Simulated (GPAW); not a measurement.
Runs of GPAW 26.7.0 on BaHg. Symmetry: Pm-3m, No. 221, cubic system. The conventional cell has a = 4.179 Å, b = 4.179 Å, c = 4.179 Å, α = 90.00°, β = 90.00°, γ = 90.00°. Hg (site symmetry m-3m) is surrounded by 8 Ba at 3.62 Å. Ba (site symmetry m-3m) is surrounded by 8 Hg at 3.62 Å. The cell comes from a database or a generator and needn't be the stable form of this composition.

```tsv
level	potentials or basis	eigensolver	pressure (GPa)
r2SCAN	GPAW PAW data sets (gpaw-data 1.2.1), pw	-	0.2
RPBE	the program's PAW data sets (release 1.2.1) made for this functional, pw	-	2.3
LDA	the program's PAW data sets (release 1.2.1) made for this functional, pw	-	-2.5
revPBE	the program's PAW data sets (release 1.2.1) made for this functional, pw	-	1.9
BLYP	PAW data sets generated in the run's folder for this functional, pw	davidson	2.8
PBEsol	PAW data sets generated in the run's folder for this functional, pw	-	(b)
PBE	GPAW PAW data sets (gpaw-data 1.2.1), pw	-	(a)
```

Alike in all rows: task band structure; no spin polarisation; cell as given; k mesh 7 × 7 × 7; cutoff (eV) 600; smearing fermi-dirac 0.05 eV.

**Question.** Estimate the missing entries.

**Answer.** (a) 0.8; (b) -1.2.

Caveats: the PAW data sets were made with another functional, which shifts forces and pressure a little (some runs).

Wall time of the runs with 2 atoms in the input: BLYP band structure, 54 s; PBE band structure, 54 s; LDA band structure, 55 s; PBEsol band structure, 57 s; RPBE band structure, 58 s; revPBE band structure, 59 s; r2SCAN band structure, 2.3 min. They ran on one thread of Intel Xeon Platinum 8488C (Sapphire Rapids). Each time covers all that its run computed. The hosts were shared with other jobs.
